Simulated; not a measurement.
## GaP: C on a P site

Level of theory: DFT PBE, scalar-relativistic, plane waves, PAW. (420 eV cutoff, 2×2×2 k-mesh, shifted by half a step, Gaussian smearing of 0.01 eV, collinear spin in charge 0 alone)

Host crystal, relaxed:

```
Ga P
1.0
     0.00000    2.75256    2.75256
     2.75256    0.00000    2.75256
     2.75256    2.75256    0.00000
Ga P
1 1
Direct
  0.00000 0.00000 0.00000
  0.75000 0.75000 0.75000
```

Supercell of 32 atoms, rows in host cell vectors: 1 -3 1; -3 1 1; 1 1 -3. Atoms relax at the host's cell from a start displaced at random by 0.06 Å near the defect, so other minima may exist. The cell is small, so energies carry finite-size errors of tenths of an eV. The host's Kohn–Sham gap is 1.58 eV.

Defect: C on a P site, charge -1.

Command:

```bash
dft run input.yaml --threads 4 --pin off --max-ram 8192MiB --backend cpu --events-out ev --progress --plain --runs-dir out
```

The input:

```yaml
crystal:
  lattice:
    - [-5.5051169544, 5.5051169544, -5.5051169544]
    - [5.5051169544, -5.5051169544, -5.5051169544]
    - [-5.5051169544, -5.5051169544, 5.5051169544]
  atoms:
    - { symbol: Ga, position: [0.4983810816, 0.2124088631, 0.2489627182] }
    - { symbol: Ga, position: [0.2454060947, 0.2475362681, 0.4959775166] }
    - { symbol: Ga, position: [0.0021999231, 0.2555653553, 0.751451586] }
    - { symbol: Ga, position: [0.7156804056, 0.0012785942, 0.2459887767] }
    - { symbol: Ga, position: [0.7467508892, 0.2475623175, -0.0052380709] }
    - { symbol: Ga, position: [0.4996161672, -0.0002845296, 0.4640583604] }
    - { symbol: Ga, position: [0.2533552485, 0.0008803934, 0.7480864968] }
    - { symbol: Ga, position: [-0.0020877558, 0.7534274204, 0.2493098147] }
    - { symbol: Ga, position: [0.9988246659, 1.0009196021, 1.0025557422] }
    - { symbol: Ga, position: [0.7473505901, 0.7456418119, 0.4966032556] }
    - { symbol: Ga, position: [0.5000571629, 0.7535518369, 0.7472476454] }
    - { symbol: Ga, position: [0.2527683097, 0.4983406735, 0.2493086204] }
    - { symbol: Ga, position: [0.2859792631, 0.7848104314, 0.0330667292] }
    - { symbol: Ga, position: [0.0013001548, 0.5021576394, 0.5037974572] }
    - { symbol: Ga, position: [0.7546900733, 0.5021874102, 0.7506252239] }
    - { symbol: Ga, position: [0.5000600915, 0.4983889718, 0.0021509397] }
    - { symbol: C, position: [0.5012833927, -0.0028136117, 0.2494788235] }
    - { symbol: P, position: [0.2552475187, -0.0011078324, 0.4964163049] }
    - { symbol: P, position: [-0.0002147965, -0.0012852659, 0.7492446137] }
    - { symbol: P, position: [0.7469252249, 0.7539603827, 0.2495075006] }
    - { symbol: P, position: [0.7469568572, -0.001095932, 0.0047146617] }
    - { symbol: P, position: [0.5000708714, 0.7539516103, 0.4963167131] }
    - { symbol: P, position: [0.2532086481, 0.7520352385, 0.75784084] }
    - { symbol: P, position: [0.0003502693, 0.4989878715, 0.2495295208] }
    - { symbol: P, position: [0.0083895408, 0.7520773606, 0.0027047789] }
    - { symbol: P, position: [0.7447445862, 0.4907002764, 0.4941802353] }
    - { symbol: P, position: [0.5000733381, 0.4989621323, 0.7497384343] }
    - { symbol: P, position: [0.2553955539, 0.2460179628, 0.2495035513] }
    - { symbol: P, position: [0.2532126727, 0.5070967573, 0.0026520938] }
    - { symbol: P, position: [-0.008245332, 0.2437607263, 0.49437993] }
    - { symbol: P, position: [0.7448975883, 0.2437178289, 0.7412321119] }
    - { symbol: P, position: [0.5000671319, 0.2459477537, 0.0048355589] }
  host:
    lattice:
      - [0.0, 2.7525584772, 2.7525584772]
      - [2.7525584772, 0.0, 2.7525584772]
      - [2.7525584772, 2.7525584772, 0.0]
    atoms:
      - { symbol: Ga, position: [0.0, 0.0, 0.0] }
      - { symbol: P, position: [0.75, 0.75, 0.75] }
total_charge: -1
basis:
  ecutwfc: 420
  xc_grid: 2
kpoints:
  mp_grid: { grid: [2, 2, 2], shift: [0.5, 0.5, 0.5] }
hamiltonian:
  xc: pbe
scf:
  occupations: { method: gaussian, width: 0.01 }
output:
  forces: true
  stress: false
  eigenvalues: true
  charged_corrections:
    defect_position: [0.5, 0.0, 0.25]
    epsilon: [[12.8536, 0.0, 0.0], [0.0, 12.8536, 0.0], [0.0, 0.0, 12.8536]]
  write_density: true
  write_potential: true
  elf: true
  volumetric_format: npy
relax:
  adjacent_minimum: "off"
  f_tol: 0.025
  max_steps: 45
```

From the output:

```
Warning: RAYON_NUM_THREADS=4 ignored (pool sized by the plan → 4); use --threads N
Crystal: 32 atoms, lattice volume = 667.359 Å³
Basis set: ecut = 420 eV, 13067 PW (Γ), exchange–correlation on 128×128×128 points (8 copies of the dense FFT grid, shifted against one another)
Bands: 176, of which v1, the nominal top of the filled ones, is band 144 counted from 1 (143 counted from 0)
Symmetry: 1 space group operations
Space group: P1 (ITA 1), of the structure as read, at distance tolerance 8.7e-5 Å
k-points: 4 of 8 (time reversal used)
relax step   1: F+E_penalty+E_count = -72118.75851426 eV  Δ(F+E_penalty+E_count) = +0.000e0 eV  max|allowed force component| = 3.389e-1 eV/Å  Δτ_max = 0.0000 Å
relax step   2: F+E_penalty+E_count = -72118.78571201 eV  Δ(F+E_penalty+E_count) = -2.720e-2 eV  max|allowed force component| = 1.134e-1 eV/Å  Δτ_max = 0.0283 Å
relax step   3: F+E_penalty+E_count = -72118.79037201 eV  Δ(F+E_penalty+E_count) = -4.660e-3 eV  max|allowed force component| = 1.525e-3 eV/Å  Δτ_max = 0.0128 Å
relax step   4: F+E_penalty+E_count = -72118.79037208 eV  Δ(F+E_penalty+E_count) = -7.369e-8 eV  max|allowed force component| = 1.523e-3 eV/Å  Δτ_max = 0.0000 Å
SCF converged after 2 iterations
Free energy (F): -72118.790372 eV
E sigma→0 (E₀):  -72118.790372 eV
Fermi energy:    7.131023 eV
```

The relaxation gained 0.03 eV in 4 steps. The run took 2 min on 4 threads of Intel(R) Xeon(R) Processor @ 2.70GHz, with other jobs on the host, peak memory 2.3 GiB.